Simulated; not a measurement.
Runs of the program on AgAu. It takes space group P-6m2 (No. 187, hexagonal). Conventional cell: a = 2.935 Å, b = 2.935 Å, c = 4.697 Å, α = 90.00°, β = 90.00°, γ = 120.00°. Around Au (site symmetry -6m2) lie 6 Ag at 2.90 Å and 6 Au at 2.94 Å. Ag (site symmetry -6m2) is surrounded by 6 Au at 2.90 Å and 6 Ag at 2.94 Å. The cell comes from a database or a generator and needn't be the stable form of this composition.

```tsv
task	potentials or basis	spin	cell	k mesh	cutoff (eV)	pressure (GPa)
relaxation of cell and atoms	all-electron LAPW, scalar-relativistic	off	relaxed	10 × 10 × 6	-	0.0
relaxation of cell and atoms	all-electron LAPW, scalar-relativistic	off	relaxed to 5 GPa	10 × 10 × 6	-	5.0
relaxation of cell and atoms	all-electron LAPW, scalar-relativistic	off	relaxed to 30 GPa	10 × 10 × 6	-	30.0
relaxation of cell and atoms	all-electron LAPW, scalar-relativistic	off	relaxed to 20 GPa	10 × 10 × 6	-	20.0
band structure	all-electron LAPW, relativistic spinors	SOC, no magnetisation	as given	8 × 8 × 4	242	-5.7
single point	all-electron LAPW, scalar-relativistic	off	strain_z_fixed_volume = 0	10 × 10 × 6	242	-4.9
relaxation of cell and atoms	all-electron LAPW, scalar-relativistic	off	relaxed to 10 GPa	10 × 10 × 6	-	10.0
band structure	all-electron LAPW, scalar-relativistic	off	as given	8 × 8 × 4	242	(a)
```

Alike in all rows: level PBEsol; smearing fermi-dirac 0.05 eV; basis error allowed 0.001 eV/atom.

Fill in the values left out.

(a) -4.7.

Caveats: the k mesh is thin for a metal, which can move the energy by tens of meV per atom (some runs).

Wall time of the runs with 2 atoms in the input: PBEsol band structure, 63 s; PBEsol single point, 86 s; PBEsol cell relaxation (5 runs), 4.1 to 8.9 min each; PBEsol band structure with spin-orbit coupling, 8.5 min. They ran on one thread of Intel Xeon at 2.5 GHz (Skylake/Cascade Lake). This isn't a like-for-like benchmark. The hosts were shared, so the times are rough. The program was a development build.
